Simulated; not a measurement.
Runs of the program on SiTe2. It takes space group P-3m1 (No. 164, trigonal). Conventional cell: a = 3.800 Å, b = 3.800 Å, c = 7.079 Å, α = 90.00°, β = 90.00°, γ = 120.00°. Te (site symmetry 3m) has 3 Si at 2.72 Å as nearest neighbours. Si (site symmetry -3m) has 6 Te at 2.72 Å as nearest neighbours. The cell comes from a database or a generator and needn't be the stable form of this composition.

| task | level | cutoff (eV) | points for each segment of the path | gap on the mesh (eV) | pressure (GPa) | largest force (eV/Å) |
| --- | --- | --- | --- | --- | --- | --- |
| band structure | HSEsol | 420 | 4 | none | -2.0 | 0.32 |
| single point | HF | 420 | - | 4.23 | 1.5 | (b) |
| single point | r2SCANh | 500 | - | none | (a) | 0.15 |
| single point | r2SCAN0 | 500 | - | none | -1.0 | 0.32 |

Alike in all rows: potentials or basis built-in PAW; no spin polarisation; cell as given; k mesh 4 × 4 × 2; smearing fermi-dirac 0.05 eV; the mesh is coarse, so values aren't converged.

**Question.** Estimate the missing entries.

**Answer.** (a) -0.1; (b) 1.04.

Caveats: all runs use coarse meshes; the PAW data sets come from PBE, with cores solved anew for the run's functional, which leaves a small shift of forces and pressure; the thresholds are loose for stress; spin-orbit coupling is left out, which moves the levels of the heavy elements (some runs); forces of over 1 eV/Å show positions far from the minimum, so gaps and moduli don't describe the material at rest (some runs).

A k mesh can miss the band edges, and the runs leave out spin-orbit coupling on Te.

A gap of «none» marks a metal or a gap under the smearing width.

Wall time of the runs with 3 atoms in the input: r2SCAN0 single point, 15 s; HF single point, 17 s; HSEsol band structure, 24 s; r2SCANh single point, 35 s. They ran on one NVIDIA H100 GPU, with 2 threads of AMD EPYC 7R13 (Zen 3). This isn't a like-for-like benchmark. The hosts were shared, and the program was a development build.
